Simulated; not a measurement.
Runs of the program on MgS. The structure is cubic, space group F-43m (No. 216). The conventional cell has a = 5.666 Å, b = 5.666 Å, c = 5.666 Å, α = 90.00°, β = 90.00°, γ = 90.00°. Around S (site symmetry -43m) lie 4 Mg at 2.45 Å. Mg (site symmetry -43m) is surrounded by 4 S at 2.45 Å. The cell comes from a database or a generator and needn't be the stable form of this composition.

```csv
task,level,potentials or basis,cell,cutoff (eV),smearing,basis error allowed,gap on the mesh (eV),pressure (GPa)
single point,LDA,"all-electron LAPW, scalar-relativistic",as given,209,gaussian 0.02 eV,0.001 eV/atom,3.17,-2.2
single point,PBE,"all-electron LAPW, scalar-relativistic",as given,208,gaussian 0.02 eV,0.001 eV/atom,3.45,(a)
single point,r2SCAN+D4,"all-electron LAPW, scalar-relativistic",as given,208,fermi-dirac 0.05 eV,0.001 eV/atom,4.13,(b)
electric field gradients,BLYP+D4,all-electron PAW datasets made for the crystal,volume scaled by 0.8,240,gaussian 0.01 eV,-,3.85,18.3
single point,LDA,"all-electron LAPW, scalar-relativistic",as given,209,gaussian 0.05 eV,0.001 eV/atom,3.17,-2.2
```

Alike in all rows: no spin polarisation; k mesh 8 × 8 × 8.

Task: Fill in the values left out.

Result: (a) 0.9; (b) -0.7.

Caveats: so large a pressure means that the cell lies far from this level's equilibrium, or that cutoff or potentials fall short (some runs).

A k mesh can miss the band edges.

The runs don't all hold the same shells in valence.

Cost: 5 timed runs behind this (inputs of 2 atoms) needed 4.9 to 6.3 s of wall time each (median 5.5 s), on one thread of Intel Xeon at 2.7 GHz. Among them: PBE single point, 5 s; LDA single point (2 runs), 4.9 to 6.3 s each; r2SCAN+D4 single point, 6.2 s. Each time covers all that its run computed. The hosts were shared, and the program was a development build.
